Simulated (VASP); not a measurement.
Input of a VASP 6.6.1 run:

INCAR

```
PREC     = Accurate       # precision mode
ENCUT    = 520            # plane-wave cutoff, eV
EDIFF    = 1E-6           # SCF threshold, eV
ISMEAR   = 0              # smearing method
SIGMA    = 0.05           # smearing width, eV
LREAL    = False          # projectors in reciprocal space
LASPH    = True           # aspherical terms in the spheres
NELM     = 100            # most SCF steps
ALGO     = Normal         # electronic algorithm
ISIF     = 2              # what is computed and relaxed
LWAVE    = False          # write WAVECAR
LCHARG   = True           # write CHGCAR
GGA      = PE             # functional
LELF     = True           # ELF
LVHAR    = True         
NBANDS   = 17             # bands
```

The input KPOINTS:

```
regular mesh
0
Gamma
  6 6 6
```

The input POSCAR:

```
CsAu
1.0
    4.2580000000      0.0000000000      0.0000000000
    0.0000000000      4.2580000000      0.0000000000
    0.0000000000      0.0000000000      4.2580000000
Cs Au
1 1
Direct
    0.5000000000      0.5000000000      0.5000000000
   -0.0352278065      0.0000000000      0.0000000000
```

Potentials or basis: VASP PAW PBE potentials, release 64 (Cs_sv, Au).

Run with:

```console
$ cat potpaw_PBE.64/Cs_sv/POTCAR potpaw_PBE.64/Au/POTCAR > POTCAR
$ mpirun -np 1 vasp_std > vasp.out
```

(1) Predict the pressure.

(2) Estimate the largest force.

(3) What does it give for the band gap on the k mesh?

## Answers

(1) 1.1 GPa.

(2) 0.144 eV/Å.

(3) 0.99 eV, indirect (least direct gap 1.60 eV).

Caveat: spin-orbit coupling is left out, which moves the levels of the heavy elements.

Run time: the PBE single point behind this (2 atoms in its input) needed 25 s (wall time) on one MPI rank of Intel Xeon Platinum 8259CL (Skylake/Cascade Lake). The host was shared with other jobs, which can slow a run.
